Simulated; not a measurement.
**MgSe: Core-electron binding energies**

Cell: a computed structure from the Materials Project (it need not be an observed phase), taken as it stands, repeated to a supercell; a hole's nearest image is 6.8 Å away.

Space group P6_3mc (No. 186); a = 4.2215, c = 6.8167 Å, γ = 120.00°.

```
site  Wyckoff  site symmetry       x       y       z
 Mg1       2b            3m.  0.6667  0.3333  0.5017
 Se7       2b            3m.  0.6667  0.3333  0.1233
```

One atom of each set is listed; the run and its k-mesh use a cell of 12 atoms with edges of 7.31, 7.31, 6.82 Å.

Computed with an electronic-structure code: DFT, PBE, plane waves and PAW, scalar-relativistic, 420 eV cutoff, Γ-centred 3×3×3 k-points, fixed occupations.

Each value is a total-energy difference between the cell with one core hole and the ground state (ΔSCF), counted from the top of the valence band. The valence electrons get no spin in the cell with the hole, so they can't polarise against the unpaired core electron; that puts absolute values high, by some tenths of an eV and in some cases by about 1 eV. The periodic images are corrected with the calculated ε∞ = 4.61, 4.61, 4.72.

Question: Give the Mg 1s, Se 3d lines of each distinct site.

Answer: 

```json
{"line": "Mg 1s", "atom": "1", "first shell": "4 Se at 2.57–2.58 Å", "E_B (eV)": "1300.9", "j = l + ½ / j = l − ½ (eV)": "–"}
{"line": "Se 3d", "atom": "7", "first shell": "4 Mg at 2.57–2.58 Å", "E_B (eV)": "52.7", "j = l + ½ / j = l − ½ (eV)": "52.4 / 53.2"}
```

For p, d and f shells E_B is the weighted mean of the two lines, whose splitting comes from the free atom's Dirac orbitals.

The program doubts some values: the potential far from the hole hasn't levelled off. Absolute PBE values can be off by an eV or more. Multiplets, satellites and widths aren't calculated.

The run took 69 s of wall time (69 s of CPU time) and 0.6 GiB at its peak, on 1 thread of Arm Neoverse V2 (aarch64; 8 cores open to the job, memory cap 2.5 GiB, no GPU), a shared host with a load of 0.7 a core.
